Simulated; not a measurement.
The calculation used DFT PBE, scalar-relativistic, plane waves, PAW.

Settings: cutoff 420 eV, Γ-centred mesh 6×6×4 on the computed 6-atom cell, Gaussian smearing of 0.02 eV; no spin polarisation.

```yaml
crystal:
  lattice:
    - [4.45722, 0.00000, 0.00000]
    - [0.00000, 4.45722, 0.00000]
    - [0.00000, 0.00000, 7.44865]
  atoms:
    - { symbol: Na, position: [0.50000, 0.00000, 0.16477] }
    - { symbol: Na, position: [0.00000, 0.50000, 0.83523] }
    - { symbol: Cu, position: [0.00000, 0.00000, 0.50000] }
    - { symbol: Cu, position: [0.50000, 0.50000, 0.50000] }
    - { symbol: Te, position: [0.50000, 0.00000, 0.71580] }
    - { symbol: Te, position: [0.00000, 0.50000, 0.28420] }
```

(1) Is this geometry at equilibrium? Which atom feels the largest force?

(2) Give all forces and the stress.

Results:

(1) It isn't. Atom 1 (Na) feels (0.00, 0.00, 0.13) eV/Å, 0.128 eV/Å in size, and symmetry-related atoms feel the same size.

(2)
```
atom Fx Fy Fz
 Na1  0.000  0.000   0.128
 Na2  0.000  0.000  -0.128
 Cu3  0.000  0.000   0.000
 Cu4  0.000  0.000   0.000
 Te5  0.000  0.000  -0.090
 Te6  0.000  0.000   0.090
```
Stress (GPa, compression positive):
```
-1.94  0.00  0.00
 0.00 -1.94  0.00
 0.00  0.00 -2.32
```

Timing: the PBE single point behind this (6 atoms in its input) took 10 s of wall time on one thread (processor not recorded). The program was a development build.
